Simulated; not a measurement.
Li2Se:

```xyz
3
Lattice="0.0000 3.0025 3.0025 3.0025 0.0000 3.0025 3.0025 3.0025 0.0000" Properties=species:S:1:pos:R:3 pbc="T T T"
Se    0.0000    0.0000    0.0000
Li    4.5038    4.5038    4.5038
Li    1.5012    1.5012    1.5012
```

Base run:

| Quantity | Value |
| --- | --- |
| Program | unnamed code |
| Functional | PBEsol |
| Potentials or basis | all-electron LAPW, scalar-relativistic |
| Cutoff | 167 eV |
| Density cutoff | 670 eV |
| Basis error allowed | 0.001 eV/atom |
| k mesh | 8 × 8 × 8 |
| Occupations | fermi-dirac, width 0.05 eV |
| Spin | no spin polarisation |

Its results: band gap on the k mesh 2.84 eV, indirect (least direct gap 3.23 eV); pressure -1.0 GPa.

Q: The run is repeated on the same cell with these changes: functional from PBEsol to LDA; basis error allowed from 0.001 eV/atom to 0.002 eV/atom. What comes out?

A: Band gap on the k mesh 2.81 eV, indirect (least direct gap 3.19 eV); pressure -2.6 GPa.

Not every run made on this cell is shown here.

Time and hardware: of two timed runs behind this (inputs of 3 atoms), the shorter needed 2.3 s of wall time and the longer 3.8 s, on 2 threads of Arm Neoverse V2 or Intel Xeon Platinum 8375C (Ice Lake). The hosts were shared, so the times are rough. The program was a development build.
